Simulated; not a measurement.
CsPbF3 (started from an entry of an open crystallographic database), relaxed with r2SCAN. Space group Pm-3m (No. 221), cubic; conventional cell a = 4.834 Å, 22.60 Å³ an atom. Around Cs lie 12 F at 3.42 Å; around Pb lie 6 F at 2.42 Å; around F lie 2 Pb at 2.42 Å and 4 Cs at 3.42 Å.

```cif
data_structure
_symmetry_space_group_name_H-M 'Pm-3m'
_symmetry_Int_Tables_number 221
_cell_length_a 4.8343
_cell_length_b 4.8343
_cell_length_c 4.8343
_cell_angle_alpha 90.000
_cell_angle_beta 90.000
_cell_angle_gamma 90.000
_cell_volume 112.98
loop_
_atom_site_label
_atom_site_type_symbol
_atom_site_symmetry_multiplicity
_atom_site_Wyckoff_symbol
_atom_site_fract_x
_atom_site_fract_y
_atom_site_fract_z
_atom_site_occupancy
Cs1 Cs 1 b 0.50000 0.50000 0.50000 1
Pb1 Pb 1 a 0.00000 0.00000 0.00000 1
F1 F 3 d 0.50000 0.00000 0.00000 1
```

4 runs of the program on this cell differ in the functional (and in the settings that go with it). Levels are in eV from each run's valence top; v1 is the last filled band, c1 the first empty one.

Run A, mean stress -3.0 GPa (compression positive):

| point | v2 | v1 | c1 | c2 |
| --- | --- | --- | --- | --- |
| Γ | -3.41 | -3.41 | 4.28 | 4.65 |
| X | -3.50 | -1.97 | 3.04 | 5.27 |
| M | -3.25 | -0.92 | 3.64 | 3.64 |
| R | -3.25 | 0.00 | 2.63 | 2.63 |

Run B, mean stress +0.9 GPa (compression positive):

| point | v2 | v1 | c1 | c2 |
| --- | --- | --- | --- | --- |
| Γ | -4.40 | -4.40 | 6.34 | 6.51 |
| X | -4.50 | -2.32 | 4.93 | 7.18 |
| M | -4.26 | -1.07 | 5.57 | 5.57 |
| R | -4.25 | 0.00 | 4.51 | 4.51 |

Run C, mean stress +0.9 GPa (compression positive):

| point | v2 | v1 | c1 | c2 |
| --- | --- | --- | --- | --- |
| Γ | -4.34 | -4.34 | 5.63 | 5.80 |
| X | -4.44 | -2.28 | 4.22 | 6.46 |
| M | -4.20 | -1.05 | 4.87 | 4.87 |
| R | -4.20 | 0.00 | 3.82 | 3.82 |

Run D, mean stress +3.4 GPa (compression positive):

| point | v2 | v1 | c1 | c2 |
| --- | --- | --- | --- | --- |
| Γ | -7.27 | -5.86 | 11.81 | 11.82 |
| X | -7.42 | -2.98 | 10.40 | 12.56 |
| M | -7.28 | -1.40 | 11.36 | 11.36 |
| R | -7.27 | 0.00 | 10.08 | 10.08 |

**Question.** Match the runs to LDA, HSE06, PBE0, Hartree-Fock.

**Answer.** A is LDA, B is PBE0, C is HSE06, D is Hartree-Fock. In order of the gap: LDA 2.63, HSE06 3.82, PBE0 4.51, Hartree-Fock 10.08 eV.

Calculated for a static, non-magnetic cell.

Spin-orbit coupling is left out; in compounds of Pb, Bi, Tl or Hg it can lower a gap by up to about 1 eV, split its edges or invert the bands.

The stress of a hybrid is loosely converged in these runs.

The meshes of the hybrids are coarse, so their gaps aren't converged to the digits shown.

Time and hardware: 7 timed runs behind this (inputs of 5 atoms) needed 2.2 to 93 s of wall time each (median 13 s), on 2 threads of AMD EPYC 7R13 (Zen 3), plus one NVIDIA H100 GPU for 3 of the runs. For example: LDA single point, 2.2 s on 2 threads; PBE band structure, 3.4 s on 2 threads; PBE relaxation, 12 s on 2 threads; r2SCAN relaxation, 13 s on 2 threads; PBE0 single point, 77 s on one NVIDIA H100 GPU, with 2 threads; HSE06 single point, 86 s on one NVIDIA H100 GPU, with 2 threads. Each time covers all that its run computed. The hosts were shared, so the times are rough. The program was a development build.
